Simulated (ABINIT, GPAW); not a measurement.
Given: the input of a run of ABINIT 10.8.3 (patched build) on CdO2. Atoms were shifted at random by some hundredths of an Å from the given cell, which wasn't relaxed again for these runs. The cell comes from a database or a generator and needn't be the stable form of this composition.

File run.abi:

```
# Pseudopotentials
pp_dirpath "./"
pseudos "Cd.upf, O.upf"

# Structure
acell 6.5691218453 6.5691218452 7.8387275841
rprim
     1.0000000000     0.0000000000     0.0000000000
    -0.5000000000     0.8660254038     0.0000000000
     0.0000000000     0.0000000000     1.0000000000
ntypat 2
znucl 48 8
natom 3
typat 1 2 2
xred
    -0.0055000000     0.0047190000    -0.0075420000
     0.3413590000     0.6652910000     0.2429060000
     0.6802470000     0.3416310000     0.7421090000
chkprim 0
chksymtnons 0
tolsym 1.0e-6

# Plane-wave basis
ecut 51.0

# k points
kptopt 1
ngkpt 9 9 7
nshiftk 1
shiftk 0.0 0.0 0.0

# Exchange and correlation
ixc -116133

# Bands and occupations
nband 20
occopt 3
tsmear 0.05 eV

# SCF cycle
nstep 100
tolvrs 1.0e-10

# Output
iomode 3
prtwf 0
prteig 0
prtebands 0
prtden 1
prtvha 1
prtvclmb 1
prtpot 1
prtelf 1
```

Potentials or basis: PseudoDojo NC SR PBEsol v0.4.1 standard.

Launch:

```console
$ abinit run.abi > log 2>&1
```

Task: What does the same run look like in GPAW 26.7.0 (ASE script)? Potentials or basis there: PAW data sets generated for this functional, cutoff 800 eV.

Result: As run (cutoffs and basis follow the program's own potentials, and thresholds, step limits or extra output files can differ):

File run.py:

```python
from ase import Atoms
from ase.dft.bandgap import bandgap
from ase.io import write
from ase.units import GPa
from gpaw import GPAW, PW, setup_paths

setup_paths.insert(0, '.')

atoms = Atoms(['Cd', 'O', 'O'],
              cell=[[3.4762295762, 0.0, 0.0],
                    [-1.7381147881, 3.0105031223, 0.0],
                    [0.0, 0.0, 4.148076]],
              scaled_positions=[[-0.0055, 0.004719, -0.007542],
                                [0.341359, 0.665291, 0.242906],
                                [0.680247, 0.341631, 0.742109]],
              pbc=True)

calc = GPAW(mode=PW(800),
            xc='PBEsol',
            kpts={'size': (9, 9, 7), 'gamma': True},
            occupations={'name': 'fermi-dirac', 'width': 0.05},
            nbands=22,
            convergence={'density': 1e-05, 'energy': 1e-05},
            maxiter=150,
            txt='gpaw.txt')
atoms.calc = calc
energy = atoms.get_potential_energy()
forces = atoms.get_forces()
stress = atoms.get_stress()
calc.write('gs.gpw')
write('result.traj', atoms)
print(f'Energy: {energy:.6f} eV')
print('Forces (eV/A):')
print(forces.round(4))
print('Stress (GPa):', (stress / GPa).round(3))
print('Fermi level:', round(calc.get_fermi_level(), 4), 'eV')
print(f'Gap: {bandgap(calc)[0]:.4f} eV, direct: {bandgap(calc, direct=True)[0]:.4f} eV')
```

Potentials or basis: PAW data sets generated in the run's folder for this functional, pw.

Launch:

```sh
$ gpaw-setup -f PBEsol Cd O
$ OMP_NUM_THREADS=1 python run.py
```

Both were run:

|  | ABINIT | GPAW |
| --- | --- | --- |
| Pressure | -11.2 GPa | -11.9 GPa |
| Largest force | 0.487 eV/Å | 0.496 eV/Å |

The potentials hold 32 and 24 valence electrons a cell.

The cell lies far from this level's equilibrium.

Pressure is positive in compression.

Wall times with 3 atoms in the input: PBEsol single point in GPAW, 2.8 min on one thread of AMD EPYC 7R13 (Zen 3). Time covers all that its run computed. The hosts were shared with other jobs, which can slow a run.
